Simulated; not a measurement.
Ba2NF:

```xyz
4
Lattice="4.1082 0.0000 0.0000 0.0000 4.1082 0.0000 0.0000 0.0000 5.5988" Properties=species:S:1:pos:R:3 pbc="T T T"
Ba    2.0541    2.0541    2.7994
Ba    0.0000    0.0000    0.0000
F     2.0541    2.0541    0.0000
N     0.0000    0.0000    2.7994
```

The cell comes from a database or a generator and needn't be the stable form of this composition.

Program: an electronic-structure code. Alike in all runs: task band structure; potentials or basis built-in PAW; no spin polarisation; cell as given; k mesh 5 × 5 × 4; smearing fermi-dirac 0.05 eV.

Order these runs on this cell by their pressure, lowest first.
A. level LDA; cutoff (eV) 420
B. level BLYP; cutoff (eV) 420
C. level r2SCAN; cutoff (eV) 500
D. level PBEsol; cutoff (eV) 420

A (-5.6 GPa), D (-3.6 GPa), C (-2.0 GPa), B (1.3 GPa).

Caveats: the PAW data sets come from PBE, with cores solved anew for the run's functional, which leaves a small shift of forces and pressure; the potentials were made for another functional, which shifts forces and pressure (some runs).

Not every run made on this cell is shown here.

Wall times with 4 atoms in the input: PBEsol band structure, 4.3 s; LDA band structure, 4.3 s; BLYP band structure, 6.5 s; r2SCAN band structure, 9.6 s. They ran on 2 threads of Arm Neoverse V2. Each time covers all that its run computed. The hosts were shared, and the program was a development build.
